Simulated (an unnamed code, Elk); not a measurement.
# Density of states of MgPd

```yaml
crystal:
  lattice:
    - [3.16000, 0.00000, 0.00000]
    - [0.00000, 3.16000, 0.00000]
    - [0.00000, 0.00000, 3.16000]
  atoms:
    - { symbol: Mg, position: [0.00000, 0.00000, 0.00000] }
    - { symbol: Pd, position: [0.50000, 0.50000, 0.50000] }
```

The cell is COD entry 1538006, as deposited and not checked against the literature; nothing was relaxed.

Spin polarisation is left out, and whether a magnetic state lies lower isn't shown here.

Level of theory: Elk 11.2.3 with local patches, DFT, PBE, all-electron APW+lo, Dirac cores, scalar-relativistic bands.

The runs use a Γ-centred 10×10×10 k mesh, Fermi–Dirac smearing of 0.0816 eV, R·Kmax = 8 on the mean sphere radius, lmax = 10, no spin polarisation; local orbitals for empty d or f shells were added to the species files; the unnamed code's LAPW agrees with Elk's plain run of this crystal in finding no gap (where the two part, Elk's levels and gaps are left out).

(1) Which of the resolved shells contributes most within 0.3 eV of the Fermi level?

(2) Where is the centre of the filled Pd d states between -15 eV and the top of the filled states?

(3) Tabulate the density of states.

Answers

(1) Pd d, with 40 % of all states there; Pd s follows with 10 %.

(2) -2.93 eV from the Fermi level.

(3) States per eV and cell, averaged over 0.6 eV, from -5.5 to 3.5 eV, with energies (bin centres) from the Fermi level; empty bins are left out. The partial columns, the largest 3 alone, are parts inside the muffin-tin spheres by angular momentum, or the part between the spheres (interstitial), summed over atoms of an element.
| E (eV) | total | Pd d | interstitial | Pd p |
| --- | --- | --- | --- | --- |
| -5.3 | 0.51 | 0.08 | 0.23 | 0.02 |
| -4.8 | 1.49 | 0.66 | 0.49 | 0.05 |
| -4.2 | 1.75 | 1.13 | 0.42 | 0.03 |
| -3.6 | 4.37 | 3.20 | 0.83 | 0.08 |
| -3.0 | 3.25 | 2.69 | 0.42 | 0.04 |
| -2.4 | 4.90 | 4.24 | 0.46 | 0.05 |
| -1.9 | 2.16 | 1.73 | 0.26 | 0.07 |
| -1.3 | 0.67 | 0.38 | 0.16 | 0.06 |
| -0.7 | 0.37 | 0.11 | 0.14 | 0.05 |
| -0.1 | 0.64 | 0.24 | 0.20 | 0.07 |
| 0.5 | 0.79 | 0.29 | 0.26 | 0.09 |
| 1.0 | 0.66 | 0.19 | 0.24 | 0.10 |
| 1.6 | 0.56 | 0.14 | 0.22 | 0.09 |
| 2.2 | 0.48 | 0.11 | 0.20 | 0.09 |
| 2.8 | 0.41 | 0.08 | 0.17 | 0.08 |
| 3.3 | 0.39 | 0.07 | 0.15 | 0.06 |

Wall times with 2 atoms in the input: unnamed code, 14 s on one thread (processor not recorded). The times give a sense of scale. Some hosts were shared, so the times are rough. The unnamed code was a development build.
